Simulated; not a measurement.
TaTi: equation of state with PBEsol

The system is TaTi.

```
Ta Ti
1.0
     1.63288   -2.29749    0.00000
     1.63288    2.29749    0.00000
     0.00000    0.00000    4.68413
Ta Ti
1 1
Direct
  0.00000 0.00000 0.00000
  0.50000 0.50000 0.50000
```

The cell comes from a database or a generator and needn't be the stable form of this composition.

```
Program             : unnamed code
Task                : equation of state
Functional          : PBEsol
Potentials or basis : built-in PAW
Cutoff              : 420 eV
Density cutoff      : 1680 eV
k mesh              : 10 × 10 × 6
Occupations         : fermi-dirac, width 0.05 eV
Spin                : no spin polarisation
```

```json
{
  "Equilibrium volume": "17.07 Å³/atom",
  "Bulk modulus at fixed shape and positions": "156 GPa",
  "Pressure derivative of the bulk modulus": "3.3"
}
```

Energy against volume, from the lowest point:
| volume (Å³/atom) | energy (meV/atom) |
| --- | --- |
| 16.518 | 8.47 |
| 16.870 | 0.52 |
| 17.221 | 0.00 |
| 17.573 | 6.29 |
| 17.924 | 18.81 |
| 18.276 | 37.03 |
| 18.627 | 60.46 |

All runs of the series together: 19 s on 2 threads of Arm Neoverse V1, on a shared host.

Caveat: the cell was scaled at fixed shape and fractional positions, which overstates the stiffness of a crystal with free parameters, most of all of layers and chains. The run has no spin-orbit coupling, so splittings on Ta are missing.
